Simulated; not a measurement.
**ZrS₂: from supercell energies to defect levels (S vacancy)**

Level of theory: DFT PBE, scalar-relativistic, plane waves, PAW. Settings: 420 eV cutoff, 2×2×2 k-mesh, shifted by half a step, Gaussian smearing of 0.01 eV, collinear spin in charge +1 alone.

Host crystal, relaxed:

```xyz
3
Lattice="3.6852 0.0000 0.0000 -1.8426 3.1915 0.0000 0.0000 0.0000 6.7579" Properties=species:S:1:pos:R:3 pbc="T T T"
Zr    0.0000    0.0000    0.0000
S     1.8426    1.0638    5.3096
S     0.0000    2.1277    1.4483
```

The S vacancy was set at (0.667, 0.333, 0.786) of the host cell, in a supercell of 48 sites (1272 Å³), relaxed at fixed cell in each charge q. The host's Kohn–Sham gap is 1.14 eV and its static dielectric constant 36.6 (mean). For each charge: the supercell's free energy over the neutral one with q electrons exchanged at the valence band top, F(q) − F(0) + qE_v; the image-charge term; and the term that aligns the potential far from the defect with the host's.

| q | F(q) − F(0) + qE_v (eV) | image charge (eV) | alignment (eV) |
| --- | --- | --- | --- |
| +2 | -2.139 | 0.290 | -0.338 |
| +1 | -1.105 | 0.072 | -0.144 |
| 0 | 0.000 | 0.000 | 0.000 |

Q: Add the terms and find the levels between neighbouring charges, ε(q/q′) = [A(q′) − A(q)]/(q − q′), with and without the two corrections.

A: A(q): -2.187 eV for +2, -1.176 eV for +1, 0.000 eV for 0.
```json
{"level": "(+2/+1)", "corrected (eV over E_v)": "1.01", "uncorrected (eV)": "1.03"}
{"level": "(+1/0)", "corrected (eV over E_v)": "1.18", "uncorrected (eV)": "1.11"}
```

As a check, a point charge in a simple cubic cell of this volume has q²αe²/(2εL) = 0.052 q² eV (e² = 14.40 eV Å, α = 2.837, L = 10.83 Å); the shape of the real cell and the anisotropy of ε can change it somewhat. The term grows as q², so it pushes donor levels down and acceptor levels up. The program doubts the alignment for q = +2, +1, so levels beside it are uncertain by about that term.

Q: Which of these charges is lowest with the Fermi level at the valence band top, at mid-gap and at the conduction band bottom?

A: The line A(q) + qE_F that lies lowest gives the charge: +2 at E_F = 0.00 eV, +2 at E_F = 0.57 eV, +1 at E_F = 1.14 eV. (+1/0) falls outside this Kohn–Sham gap, so the change of charge isn't reached within it; the real gap is usually wider and may hold a localised level, while a level that comes from a carrier in the host's bands only marks the band edge and moves with it. In charge +1, 0 the cell has partly filled levels, from a carrier spread over the host's bands, a defect level that the small cell broadens into a band, or a degenerate defect level that the symmetric start can't split, so the levels beside it are doubtful. In charge 0 the extra carrier may sit in the host's bands, sampled away from their edge; a term of -0.04 eV would put the level beside it at that edge (it also undoes corrections that don't apply to a spread carrier) and isn't included above. Without the alignment that the program doubts, the level (+1/0) would lie at 1.03 eV, inside the gap, so these runs don't decide whether the defect changes charge there. Charges beyond those computed could lie lower near the band edges.

Q: The neutral defect forms at 2.71 eV with atoms taken from and returned to the elements. What are the formation energies at those three Fermi levels, and what share of sites would hold the defect at 1200 K with E_F at mid-gap, if the host still stood at that temperature?

A: E_f = E_f(0) + A(q) + qE_F = 0.52, 1.66, 2.67 eV. In the dilute limit the share is exp(−E_f/k_BT) = exp(−1.657/0.1034) = 1.1×10⁻⁷, leaving out degeneracy and vibrational entropy. This is the S-rich limit; a poorer supply of S lowers E_f, in a binary host by up to its heat of formation per S atom. The small cell and the narrow Kohn–Sham gap leave errors of tenths of an eV or more, which change the share by orders of magnitude.

2 further runs of this set didn't finish or converge.

Timing: 5 of the runs behind this (inputs of 2 to 48 atoms) took 11 s to 9.8 min of wall time each (median 25 s), on 1 to 10 threads of various Arm Neoverse and Intel Xeon processors (where recorded). Of these: PBE single point (48 atoms), 25 s on 4 threads; PBE relaxation (2 runs, 47 atoms), 5.8 to 9.8 min each on 4 threads. Launch command of the longest: `dft run input.yaml --threads 4 --pin off --max-ram 10240MiB --backend cpu --events-out ev --progress --plain --runs-dir out`. The times give a sense of scale, and aren't a controlled comparison. Some machines were shared with other jobs. The program was a development build.
